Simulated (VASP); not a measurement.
# SiO2 (Quartz) (P3_121) in VASP: further runs, part 2 of 2

VASP 6.6.1.

## (3) Relaxation of cell and atoms, r2SCAN

This run uses another cell than the first one, of 12.64 Å³/atom, 1.005 times its volume.

INCAR reads:

```
PREC     = Accurate       # precision mode
ENCUT    = 600            # plane-wave cutoff, eV
EDIFF    = 1E-7           # SCF threshold, eV
ISMEAR   = 0              # smearing method
SIGMA    = 0.03           # smearing width, eV
LREAL    = False          # projectors in reciprocal space
LASPH    = True           # aspherical terms in the spheres
NELM     = 80             # most SCF steps
ALGO     = Normal         # electronic algorithm
ISIF     = 3              # what is computed and relaxed
LWAVE    = False          # write WAVECAR
LCHARG   = False          # write CHGCAR
METAGGA  = R2SCAN         # meta-GGA
LMIXTAU  = True         
IBRION   = 2              # ionic algorithm
NSW      = 90             # ionic steps
EDIFFG   = -0.005         # ionic threshold
KPAR     = 4
```

KPOINTS reads:

```
Automatic mesh
0
Gamma
  6 6 5
```

POSCAR reads:

```
SiO2                                    
1.0
    4.9230051615     -0.0000000000     -0.0000000000
   -2.4615025807      4.2634475328      0.0000000000
   -0.0000000000      0.0000000000      5.4213136654
  Si              O             
     3     6
Direct
     0.5308752528267452    0.0000000000000000    0.3333333332999970
     0.0000000000000000    0.5308752528267452    0.6666666667000030
     0.4691247471732547    0.4691247471732547    1.0000000000000000
     0.1449293520040711    0.4132900731931533    0.8813726554273600
     0.5867099268068467    0.7316392788109178    0.2147059887273571
     0.2683607211890821    0.8550706479959289    0.5480393221273629
     0.4132900731931533    0.1449293520040711    0.1186273445726399
     0.7316392788109178    0.5867099268068467    0.7852940112726430
     0.8550706479959289    0.2683607211890821    0.4519606778726370
```

Potentials or basis: VASP PAW PBE potentials, release 64 (Si, O).

Launch:

```console
cat potpaw_PBE.64/Si/POTCAR potpaw_PBE.64/O/POTCAR > POTCAR
mpirun -np 4 vasp_std > vasp.out
```

OUTCAR:

```text
PREC = Accurate
   ENCUT = 600
   EDIFF = 1E-7
   ISMEAR = 0
   LREAL = False
   LASPH = True
   NELM = 80
   ISIF = 3
   METAGGA = R2SCAN
   IBRION = 2
   NSW = 90
   EDIFFG = -0.005

 ion  position               nearest neighbor table
   1  0.531  0.000  0.333-   5 1.61   9 1.61   7 1.62   6 1.62   3 3.06   3 3.06   2 3.06   2 3.06

   2  0.000  0.531  0.667-   8 1.61   6 1.61   4 1.62   9 1.62   3 3.06   3 3.06   1 3.06   1 3.06

   3  0.469  0.469  0.000-   7 1.61   4 1.61   5 1.62   8 1.62   1 3.06   1 3.06   2 3.06   2 3.06

   4  0.145  0.413  0.881-   3 1.61   2 1.62
   5  0.587  0.732  0.215-   1 1.61   3 1.62
   6  0.268  0.855  0.548-   2 1.61   1 1.62
   7  0.413  0.145  0.119-   3 1.61   1 1.62
   8  0.732  0.587  0.785-   2 1.61   3 1.62
   9  0.855  0.268  0.452-   1 1.61   2 1.62

  LATTYP: Found a hexagonal cell.
 ALAT       =     4.9230051615
 C/A-ratio  =     1.1012203903

  Lattice vectors:

 A1 = (   4.9230051615,   0.0000000000,   0.0000000000)
 A2 = (  -2.4615025807,   4.2634475328,   0.0000000000)
 A3 = (   0.0000000000,   0.0000000000,   5.4213136654)

Analysis of symmetry for initial positions (statically):
=====================================================================
 Subroutine PRICEL returns:
 Original cell was already a primitive cell.

 Routine SETGRP: Setting up the symmetry group for a
 hexagonal supercell.

 Subroutine GETGRP returns: Found  6 space group operations
 (whereof  2 operations were pure point group operations)
 out of a pool of 24 trial point group operations.

The static configuration has the point symmetry C_2 .
 The point group associated with its full space group is D_3 .

Analysis of symmetry for dynamics (positions and initial velocities):
=====================================================================
 Subroutine PRICEL returns:
 Original cell was already a primitive cell.
[... 160 lines left out ...]
 NGX is ok and might be reduce to    40
   NGX = 19   NGY = 19   NGZ = 21

--------------------------------------- Ionic step        1  -------------------------------------------

 number of electron      48.0000007 magnetization

 Free energy of the ion-electron system (eV)
  ---------------------------------------------------
  ext. energy  EPLUGINS =         0.00000000
  ---------------------------------------------------
  free energy    TOTEN  =       -89.45759931 eV

  energy without entropy =      -89.45759931  energy(sigma->0) =      -89.45759931

------------------------ aborting loop because EDIFF is reached ----------------------------------------

  FORCE on cell =-STRESS in cart. coord.  units (eV):
  Direction    XX          YY          ZZ          XY          YZ          ZX
  --------------------------------------------------------------------------------------
  -------------------------------------------------------------------------------------
  Total       -0.0197627     -0.0197627     -0.0213080     -0.0000000     -0.0000000      0.0000000
  in kB       -0.2782665     -0.2782665     -0.3000246     -0.0000000     -0.0000000      0.0000000
  external PRESSURE =      -0.2855192 kB  Pullay stress =       0.0000000 kB
[... 110 lines left out ...]
  FREE ENERGIE OF THE ION-ELECTRON SYSTEM (eV)
  ---------------------------------------------------
  free  energy   TOTEN  =       -89.4576207191 eV

  energy  without entropy=      -89.4576207191  energy(sigma->0) =      -89.45762072

[... ionic steps 4 to 16 ...]

--------------------------------------- Ionic step       17  -------------------------------------------

 number of electron      48.0000003 magnetization

------------------------ aborting loop because EDIFF is reached ----------------------------------------
[... 81 lines left out ...]
--------------------------------------- Ionic step       19  -------------------------------------------

 number of electron      48.0000003 magnetization

 Free energy of the ion-electron system (eV)
  ---------------------------------------------------
  ext. energy  EPLUGINS =         0.00000000
  ---------------------------------------------------
  free energy    TOTEN  =       -89.45790557 eV

  energy without entropy =      -89.45790557  energy(sigma->0) =      -89.45790557

 E-fermi :   0.7789     XC(G=0):  -9.7156

 val. band max:        0.6226723537   @ k =   0.3333   0.3333   0.0000
 cond. band min:       7.2327967045   @ k =   0.0000   0.0000   0.0000
 fundamental gap:      6.6101243508
 Fermi energy:         0.7789252793

 k-point     1 :       0.0000    0.0000    0.0000
  band No.  band energies     occupation
      1     -19.7680      2.00000
      2     -18.2633      2.00000
      3     -18.2633      2.00000
      4     -17.6392      2.00000
      5     -17.6113      2.00000
      6     -17.6113      2.00000
[... 757 lines left out ...]
     28      11.2681      0.00000
     29      11.6190      0.00000

 [... further k-points ...]
[... 5 lines left out ...]
  --------------------------------------------------------------------------------------
  -------------------------------------------------------------------------------------
  Total        0.0110034      0.0110034      0.0168357      0.0000000     -0.0000000     -0.0000000
  in kB        0.1555807      0.1555807      0.2380451      0.0000000     -0.0000000     -0.0000000
  external PRESSURE =       0.1830688 kB  Pullay stress =       0.0000000 kB
[... 24 lines left out ...]
  FREE ENERGIE OF THE ION-ELECTRON SYSTEM (eV)
  ---------------------------------------------------
  free  energy   TOTEN  =       -89.4579055708 eV

  energy  without entropy=      -89.4579055708  energy(sigma->0) =      -89.45790557

 reached required accuracy - stopping structural energy minimisation
```

Wall time 21 min (4 MPI ranks of Intel Xeon Platinum 8488C (Sapphire Rapids), shared host); peak memory 0.33 GiB.

Results:

```yaml
Free_energy: -89.4579 eV
Relaxed_volume: 12.59 Å³/atom
Relaxed_cell: a = 4.916 Å, b = 4.916 Å, c = 5.414 Å, α = 90.00°, β = 90.00°, γ = 120.00°
Space_group_after_relaxing_to_0.05_Å: P3_121 (No. 152)
Energy_gained_by_relaxing: 0.0 meV/atom
Ionic_steps: 19
Pressure_after_relaxing: 0.0 GPa
Band_gap_on_the_k_mesh: 6.61 eV, indirect (least direct gap 6.91 eV)
```

Forces in eV/Å, atoms in the order of the input:
```
Si   0.001  0.000  0.000
Si   0.000  0.000  0.000
Si   0.000  0.000  0.000
O   -0.002  0.000 -0.001
O    0.002 -0.002 -0.001
O    0.001  0.002 -0.001
O    0.001 -0.002  0.001
O   -0.002  0.000  0.001
O    0.002  0.002  0.001
```

The path:
```tsv
step	energy change (eV)	largest force (eV/Å)	pressure (GPa)	volume (Å³)
1	0.0000	0.0096	-0.03	113.79
2	0.0000	0.0112	0.02	113.75
3	0.0000	0.0141	0.05	113.73
4	0.0000	0.0126	0.05	113.73
5	-0.0001	0.0108	0.06	113.72
6	-0.0001	0.0128	0.07	113.69
7	-0.0001	0.0295	0.09	113.63
8	-0.0001	0.0191	0.08	113.67
9	-0.0001	0.0167	0.05	113.67
10	-0.0001	0.0104	-0.02	113.67
11	-0.0001	0.0115	-0.05	113.67
12	-0.0002	0.0110	-0.05	113.66
13	-0.0002	0.0093	-0.05	113.62
14	-0.0002	0.0069	-0.04	113.54
15	-0.0003	0.0055	-0.02	113.38
16	-0.0003	0.0111	0.01	113.34
17	-0.0003	0.0102	0.01	113.35
18	-0.0003	0.0082	0.01	113.34
19	-0.0003	0.0028	0.02	113.31
```

Final structure:
```yaml
crystal:
  lattice:
    - [4.91604, 0.00000, 0.00000]
    - [-2.45802, 4.25742, 0.00000]
    - [0.00000, 0.00000, 5.41404]
  atoms:
    - { symbol: Si, position: [0.53173, 0.00000, 0.33333] }
    - { symbol: Si, position: [0.00000, 0.53173, 0.66667] }
    - { symbol: Si, position: [0.46827, 0.46827, 0.00000] }
    - { symbol: O, position: [0.14318, 0.41319, 0.88267] }
    - { symbol: O, position: [0.58681, 0.72999, 0.21601] }
    - { symbol: O, position: [0.27001, 0.85682, 0.54934] }
    - { symbol: O, position: [0.41319, 0.14318, 0.11733] }
    - { symbol: O, position: [0.72999, 0.58681, 0.78399] }
    - { symbol: O, position: [0.85682, 0.27001, 0.45066] }
```

Levels at points of the mesh, in eV from the valence-band top:
```tsv
k point	band 20	band 21	band 22	band 23	band 24	band 25	band 26	band 27	band 28	band 29
(0.00, 0.00, 0.00)	-1.02	-1.02	-0.73	-0.30	-0.30	6.61	10.08	10.08	10.62	10.62
(0.50, 0.00, 0.00)	-1.12	-1.04	-0.78	-0.27	-0.04	8.98	9.72	10.49	10.53	11.34
```

Caveat: the PAW data sets were made with another functional, which shifts forces and pressure a little; an odd mesh through Γ misses points on the zone boundary, where band edges often lie. r2SCAN opens gaps a little over a GGA but as a rule still falls short of measured ones.

## (4) Relaxation of cell and atoms, PBEsol

INCAR reads:

```
PREC = Accurate
ENCUT = 600
EDIFF = 1E-6
ISMEAR = 0
SIGMA = 0.03
LREAL = False
LASPH = True
NELM = 80
ALGO = Normal
ISIF = 3
LWAVE = False
LCHARG = False
GGA = PS
IBRION = 2
NSW = 90
EDIFFG = -0.01
KPAR = 4
```

KPOINTS is that of step 3.

POSCAR reads:

```
SiO2
1.0
    4.9158000000      0.0000000000      0.0000000000
   -2.4579000000      4.2572076799      0.0000000000
    0.0000000000      0.0000000000      5.4091000000
Si O
3 6
Direct
    0.5303000000      0.0000000000      0.3333333333
    0.0000000000      0.5303000000      0.6666666667
    0.4697000000      0.4697000000      0.0000000000
    0.1462000000      0.4142000000      0.8810000000
    0.5858000000      0.7320000000      0.2143333333
    0.2680000000      0.8538000000      0.5476666667
    0.4142000000      0.1462000000      0.1190000000
    0.7320000000      0.5858000000      0.7856666667
    0.8538000000      0.2680000000      0.4523333333
```

Launch:

```console
cat potpaw_PBE.64/Si/POTCAR potpaw_PBE.64/O/POTCAR > POTCAR
mpirun -np 4 vasp_std > vasp.out
```

Run time: 64 s. Hardware: 4 MPI ranks of Intel Xeon 6975P-C (Granite Rapids), shared host; peak memory 0.3 GiB.

The run converged. Its results:

```yaml
Free_energy: -74.0243 eV
Relaxed_volume: 12.83 Å³/atom
Relaxed_cell: a = 4.949 Å, b = 4.949 Å, c = 5.445 Å, α = 90.00°, β = 90.00°, γ = 120.00°
Space_group_after_relaxing_to_0.05_Å: P3_121 (No. 152)
Energy_gained_by_relaxing: 4.3 meV/atom
Ionic_steps: 7
Pressure_after_relaxing: 0.0 GPa
Largest_force_after_relaxing: 0.008 eV/Å
Band_gap_on_the_k_mesh: 5.71 eV, indirect (least direct gap 6.02 eV)
```

Forces on the atoms (eV/Å):
```
Si  -0.008  0.000  0.000
Si   0.004 -0.007  0.000
Si   0.004  0.007  0.000
O   -0.006 -0.004 -0.004
O    0.006 -0.003 -0.004
O   -0.001  0.007 -0.004
O   -0.001 -0.007  0.004
O   -0.006  0.004  0.004
O    0.006  0.003  0.004
```

Step by step:
```
step  energy change (eV)  largest force (eV/Å)  pressure (GPa)  volume (Å³)
   1              0.0000                0.3017            4.60       113.20
   2              0.0445                0.3965           -6.18       119.22
   3             -0.0386                0.0140           -0.06       115.59
   4             -0.0386                0.0173            0.04       115.54
   5             -0.0387                0.0130            0.03       115.52
   6             -0.0387                0.0195            0.04       115.50
   7             -0.0387                0.0082            0.02       115.50
```

Final structure:
```xyz
9
Lattice="4.9493 0.0000 0.0000 -2.4746 4.2862 0.0000 0.0000 0.0000 5.4446" Properties=species:S:1:pos:R:3 pbc="T T T"
Si    2.6241    0.0000    1.8149
Si   -1.3121    2.2725    3.6297
Si    1.1626    2.0136    0.0000
O    -0.3035    1.7694    4.7995
O     1.0941    3.1386    1.1697
O    -0.7905    3.6644    2.9846
O     1.6841    0.6218    0.6451
O     2.1711    2.5168    4.2749
O     3.5687    1.1476    2.4600
```

Levels at points of the mesh, in eV from the valence-band top:
| k point | band 22 | band 23 | band 24 | band 25 | band 26 | band 27 |
| --- | --- | --- | --- | --- | --- | --- |
| (0.00, 0.00, 0.00) | -0.69 | -0.31 | -0.31 | 5.71 | 9.03 | 9.03 |
| (0.50, 0.00, 0.00) | -0.76 | -0.27 | -0.04 | 7.94 | 8.71 | 9.39 |

Caveat: the PAW data sets were made with another functional, which shifts forces and pressure a little; an odd mesh through Γ misses points on the zone boundary, where band edges often lie.
